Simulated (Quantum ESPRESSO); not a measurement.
A calculation with Quantum ESPRESSO 7.5 of TmP (native input, structure typed inline):

File pw.in:

```
&CONTROL
  calculation = 'scf'
  prefix = 'pwscf'
  outdir = './tmp'
  pseudo_dir = './pseudo'
  tprnfor = .true.
  tstress = .true.
  disk_io = 'nowf'
/
&SYSTEM
  ibrav = 0
  nat = 2
  ntyp = 2
  ecutwfc = 55
  ecutrho = 440
  nbnd = 24
  occupations = 'smearing'
  smearing = 'fd'
  degauss = 0.00367493
  nspin = 2
  starting_magnetization(1) = 0.087
  starting_magnetization(2) = 0
/
&ELECTRONS
  conv_thr = 4d-10
  electron_maxstep = 120
  mixing_beta = 0.3
/
ATOMIC_SPECIES
Tm   168.9342 Tm.paw.z_23.atompaw.wentzcovitch.v1.2.upf
P     30.9738 P.pbe-n-rrkjus_psl.1.0.0.UPF
CELL_PARAMETERS angstrom
   0.0000000000    2.7878352202    2.7878352202
   2.7878352202    0.0000000000    2.7878352202
   2.7878352202    2.7878352202    0.0000000000
ATOMIC_POSITIONS crystal
Tm     0.0000000000    0.0000000000    0.0000000000
P      0.5000000000    0.5000000000    0.5000000000
K_POINTS automatic
8 8 8 0 0 0
```

Potentials or basis: SSSP 1.3 efficiency PBE.

The run is started by

```bash
$ OMP_NUM_THREADS=1 pw.x -in pw.in > pw.out
```

The cell comes from a database or a generator and needn't be the stable form of this composition.

Question: Write the same calculation in another form: ASE script, structure from a P1 CIF.

Answer: As run:

Contents of run.py:

```python
import numpy as np
from ase.calculators.espresso import Espresso, EspressoProfile
from ase.io import read

atoms = read('TmP.cif')
atoms.set_initial_magnetic_moments([2.0, 0.0])

input_data = {
    'control': {'calculation': 'scf', 'prefix': 'pwscf', 'outdir': './tmp', 'tprnfor': True, 'tstress': True, 'disk_io': 'nowf'},
    'system': {'ecutwfc': 55.0, 'ecutrho': 440.0, 'nbnd': 24, 'occupations': 'smearing', 'smearing': 'fd', 'degauss': 0.00367493, 'nspin': 2},
    'electrons': {'conv_thr': 4e-10, 'electron_maxstep': 120, 'mixing_beta': 0.3},
}
pseudopotentials = {'P': 'P.pbe-n-rrkjus_psl.1.0.0.UPF', 'Tm': 'Tm.paw.z_23.atompaw.wentzcovitch.v1.2.upf'}
profile = EspressoProfile(command='pw.x', pseudo_dir='pseudo')
dft = Espresso(profile=profile, input_data=input_data, pseudopotentials=pseudopotentials, kpts=(8, 8, 8), koffset=(0, 0, 0))
atoms.calc = dft

print(f'energy {atoms.get_potential_energy():.8f} eV')
print('forces (eV/A)')
print(np.round(atoms.get_forces(), 6))
print('stress (eV/A^3, Voigt)')
print(np.round(atoms.get_stress(), 8))
print(f'Fermi level {dft.get_fermi_level():.4f} eV')
```

The input TmP.cif:

```cif
data_TmP
_cell_length_a 3.94259438
_cell_length_b 3.94259438
_cell_length_c 3.94259438
_cell_angle_alpha 60.00000000
_cell_angle_beta 60.00000000
_cell_angle_gamma 60.00000000
_space_group_name_H-M_alt 'P1'
_space_group_name_Hall 'P 1'
_space_group_IT_number 1
loop_
_space_group_symop_operation_xyz
'x,y,z'
loop_
_atom_site_label
_atom_site_type_symbol
_atom_site_symmetry_multiplicity
_atom_site_Wyckoff_symbol
_atom_site_fract_x
_atom_site_fract_y
_atom_site_fract_z
_atom_site_occupancy
Tm1 Tm 1 a 0.0000000000 0.0000000000 0.0000000000 1
P1 P 1 a 0.5000000000 0.5000000000 0.5000000000 1
```

Potentials or basis: SSSP 1.3 efficiency PBE.

The run is started by

```bash
$ OMP_NUM_THREADS=1 python run.py
```

Both were run:

|  | native input, structure typed inline | ASE script, structure from a P1 CIF |
| --- | --- | --- |
| Pressure | 1.7 GPa | 1.6 GPa |
| Band gap on the k mesh | none (metal or under the smearing width) | none (metal or under the smearing width) |
| Net moment | 1.66 μB per cell | 1.64 μB per cell |
| Absolute moment | 1.67 μB per cell | 1.64 μB per cell |
| Site moments | Tm +1.60; P +0.04 μB | Tm +1.55; P +0.05 μB |
| Valence electrons inside the program's atomic spheres | Tm 20.52; P 3.96 | Tm 20.54; P 3.96 |

The two forms don't agree: their energies differ by 59 meV/atom, so a default or the state reached differs between them.

Caveat: the magnetic or orbital state may not be the lowest; spin-orbit coupling is left out, which moves the levels of the heavy elements; without U or exact exchange the f levels are misplaced, which can close gaps and shift moments and volumes.

Cost: of two timed runs behind this (PBE single point; inputs of 2 atoms), the shorter took 8.6 min of wall time and the longer 8.8 min, on one thread of Arm Neoverse V1. The hosts were shared with other jobs, which can slow a run.
